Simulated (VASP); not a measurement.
# Cd (P6_3/mmc) in VASP: further runs, part 2 of 2

VASP 6.6.1. The steps go on from the part before.

### Step 3. Electric field gradients, LDA

Input file INCAR:

```
  PREC = Accurate
  ENCUT = 520
  EDIFF = 1E-7
  ISMEAR = -1
  SIGMA = 0.05
  LREAL = F
  LASPH = T
  NELM = 60
  ALGO = Fast
  ISIF = 2
  LWAVE = F
  LCHARG = F
  LEFG = T
```

Input file KPOINTS:

```
Automatic mesh
0
Gamma
  13 13 6
```

Input file POSCAR:

```
Cd
1.0
    2.9788700000      0.0000000000      0.0000000000
   -1.4894350000      2.5797770946      0.0000000000
    0.0000000000      0.0000000000      5.6176500000
Cd
2
Direct
    0.3333333333      0.6666666667      0.2500000000
    0.6666666667      0.3333333333      0.7500000000
```

Potentials or basis: VASP PAW LDA potentials, release 64 (Cd).

Run with:

```bash
$ cat potpaw_LDA.64/Cd/POTCAR > POTCAR
$ mpirun -np 1 vasp_std > vasp.out
```

OUTCAR:

```text
PREC = Accurate
   ENCUT = 520
   EDIFF = 1E-7
   ISMEAR = -1
   LREAL = F
   LASPH = T
   NELM = 60
   ISIF = 2

 ion  position               nearest neighbor table
   1  0.333  0.667  0.250-   2 3.29   2 3.29   2 3.29   2 3.29   2 3.29   2 3.29
   2  0.667  0.333  0.750-   1 3.29   1 3.29   1 3.29   1 3.29   1 3.29   1 3.29

  LATTYP: Found a hexagonal cell.
 ALAT       =     2.9788700000
 C/A-ratio  =     1.8858325472

  Lattice vectors:

 A1 = (   2.9788700000,   0.0000000000,   0.0000000000)
 A2 = (  -1.4894350000,   2.5797770946,   0.0000000000)
 A3 = (   0.0000000000,   0.0000000000,   5.6176500000)

Analysis of symmetry for initial positions (statically):
=====================================================================
 Subroutine PRICEL returns:
 Original cell was already a primitive cell.

 Routine SETGRP: Setting up the symmetry group for a
 hexagonal supercell.
[... 648 lines left out ...]
  energy-cutoff  :      520.00
  volume of cell :       43.17
      direct lattice vectors                 reciprocal lattice vectors
     2.978870000  0.000000000  0.000000000     0.335697765  0.193815195  0.000000000
    -1.489435000  2.579777095  0.000000000     0.000000000  0.387630389  0.000000000
     0.000000000  0.000000000  5.617650000     0.000000000  0.000000000  0.178010378

 POSITION                                       TOTAL-FORCE (eV/Angst)
 -----------------------------------------------------------------------------------
     -0.00000      1.71985      1.40441         0.000000      0.000000      0.000000
      1.48944      0.85993      4.21324        -0.000000     -0.000000     -0.000000
 -----------------------------------------------------------------------------------
    total drift:                               -0.000000      0.000000      0.000000

  FREE ENERGIE OF THE ION-ELECTRON SYSTEM (eV)
  ---------------------------------------------------
  free  energy   TOTEN  =        -3.0169935069 eV

  energy  without entropy=       -3.0127515910  energy(sigma->0) =       -3.01487255

 Electric field gradients (V/A^2)
---------------------------------------------------------------------
 ion       V_xx      V_yy      V_zz      V_xy      V_xz      V_yz
---------------------------------------------------------------------
   1     -40.466   -40.465    80.931     0.001     0.000    -0.000
   2     -40.466   -40.465    80.931     0.001    -0.000     0.000
---------------------------------------------------------------------

 Electric field gradients after diagonalization (V/A^2)
 (convention: |V_zz| > |V_xx| > |V_yy|)
----------------------------------------------------------------------
 ion       V_xx      V_yy      V_zz     asymmetry (V_yy - V_xx)/ V_zz
----------------------------------------------------------------------
   1     -40.467   -40.464    80.931       0.000
   2     -40.467   -40.464    80.931       0.000
----------------------------------------------------------------------

           NMR quadrupolar parameters

 Cq : quadrupolar parameter    Cq=e*Q*V_zz/h
 eta: asymmetry parameters     (V_yy - V_xx)/ V_zz
 Q  : nuclear electric quadrupole moment in mb (millibarn)
----------------------------------------------------------------------
 ion       Cq(MHz)       eta       Q (mb)
----------------------------------------------------------------------
   1       0.196       0.000       1.000
   2       0.196       0.000       1.000
----------------------------------------------------------------------
```

It took 29 s on 1 thread of Intel Xeon Platinum 8375C at 2.90GHz (Ice Lake), shared host; peak memory 0.17 GiB.

What came out:

```
Free energy            : -3.0170 eV
Pressure               : -4.0 GPa
Band gap on the k mesh : none (metal or under the smearing width)
```

Electric field gradients, principal values (V/Å²):
| atom | Vxx | Vyy | Vzz |
| --- | --- | --- | --- |
| 1 Cd | -40.464 | -40.467 | 80.931 |
| 2 Cd | -40.464 | -40.467 | 80.931 |

### Step 4. Electric field gradients, PBEsol

INCAR, as its differences from that of step 3:

```diff
@@ -1,3 +1,3 @@
   PREC = Accurate
-  ENCUT = 520
+  ENCUT = 200
   EDIFF = 1E-7
@@ -12,2 +12,3 @@
   LCHARG = F
+  GGA = PS
   LEFG = T
```

KPOINTS is that of step 3.

POSCAR is that of step 3.

Potentials or basis: VASP PAW PBE potentials, release 64 (Cd).

Run with:

```bash
$ cat potpaw_PBE.64/Cd/POTCAR > POTCAR
$ mpirun -np 1 vasp_std > vasp.out
```

OUTCAR:

```text
PREC = Accurate
   ENCUT = 200
   EDIFF = 1E-7
   ISMEAR = -1
   LREAL = F
   LASPH = T
   NELM = 60
   ISIF = 2
   GGA = PS

 ion  position               nearest neighbor table
   1  0.333  0.667  0.250-   2 3.29   2 3.29   2 3.29   2 3.29   2 3.29   2 3.29
   2  0.667  0.333  0.750-   1 3.29   1 3.29   1 3.29   1 3.29   1 3.29   1 3.29

  LATTYP: Found a hexagonal cell.
 ALAT       =     2.9788700000
 C/A-ratio  =     1.8858325472

  Lattice vectors:

[... 672 lines left out ...]

  FREE ENERGIE OF THE ION-ELECTRON SYSTEM (eV)
  ---------------------------------------------------
  free  energy   TOTEN  =        -1.0817173201 eV

  energy  without entropy=       -1.0774080215  energy(sigma->0) =       -1.07956267

 Electric field gradients (V/A^2)
---------------------------------------------------------------------
 ion       V_xx      V_yy      V_zz      V_xy      V_xz      V_yz
---------------------------------------------------------------------
   1     -39.407   -39.393    78.800     0.012     0.000    -0.000
   2     -39.407   -39.393    78.800     0.012    -0.000     0.000
---------------------------------------------------------------------

 Electric field gradients after diagonalization (V/A^2)
 (convention: |V_zz| > |V_xx| > |V_yy|)
----------------------------------------------------------------------
 ion       V_xx      V_yy      V_zz     asymmetry (V_yy - V_xx)/ V_zz
----------------------------------------------------------------------
   1     -39.414   -39.387    78.800       0.000
   2     -39.414   -39.387    78.800       0.000
----------------------------------------------------------------------

           NMR quadrupolar parameters

 Cq : quadrupolar parameter    Cq=e*Q*V_zz/h
 eta: asymmetry parameters     (V_yy - V_xx)/ V_zz
 Q  : nuclear electric quadrupole moment in mb (millibarn)
----------------------------------------------------------------------
 ion       Cq(MHz)       eta       Q (mb)
----------------------------------------------------------------------
   1       0.191       0.000       1.000
   2       0.191       0.000       1.000
----------------------------------------------------------------------
```

Run time: 11 s. Hardware: 1 thread of Intel Xeon Platinum 8375C at 2.90GHz (Ice Lake), shared host; peak memory 0.12 GiB.

The run converged, but a check on its numbers failed (symmetry, net force, bounds or a known fault of this set-up), so they aren't taken as properties of the crystal.

Caveat: the cutoff lies under the usual one of these potentials, so the numbers hold a large basis-set error; the pressure on the cell as given is tens of GPa; the PAW data sets were made with another functional, which shifts forces and pressure a little.
